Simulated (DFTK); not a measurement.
The system is TiSi.

```
Ti Si
1.0
     3.79895    0.00000    0.00000
     0.00000    1.80670    2.13948
     0.00000   -1.80670    2.13948
Ti Si
1 1
Direct
  0.00000 0.04484 0.04484
  0.50000 0.55666 0.55666
```

The cell comes from a database or a generator and needn't be the stable form of this composition.

* Program: DFTK 0.8.2
* Task: single point
* Functional: PBE
* Potentials or basis: dojo.nc.sr.pbe.v0_4_1.standard.upf (PBE)
* Cutoff: 1143 eV
* k mesh: 7 × 10 × 10
* Occupations: fermi-dirac, width 0.05 eV
* Spin: no spin polarisation

On this cell: pressure -0.2 GPa; largest force 0.045 eV/Å; band gap on the k mesh none (metal or under the smearing width).

The same run follows on a disturbed copy (atoms moved at random, drawn with an rms of 0.05 Å):

```
Ti Si
1.0
     3.79895    0.00000    0.00000
     0.00000    1.80670    2.13948
     0.00000   -1.80670    2.13948
Ti Si
1 1
Direct
  0.00184 0.04529 0.05944
  0.50296 0.55585 0.56563
```

Problem. What does the disturbed cell give?

Solution. The energy (extrapolated to zero smearing) moves by -0.1 meV/atom; pressure -0.2 GPa; largest force 0.070 eV/Å; band gap on the k mesh none (metal or under the smearing width).

Forces in eV/Å, atoms in the order of the input:
```
Ti   0.036  0.050  0.032
Si  -0.036 -0.050 -0.032
```

Stress tensor (GPa, compression positive):
```
 0.47  0.01  0.01
 0.01  0.21  0.00
 0.01  0.00 -1.20
```

Time and hardware: of two timed runs behind this (PBE single point; inputs of 2 atoms), the shorter took 9.5 min of wall time and the longer 28 min, on one thread of Intel Xeon Platinum 8488C (Sapphire Rapids). Launch command: `julia --threads=1 run.jl`. The hosts were shared with other jobs, which can slow a run.
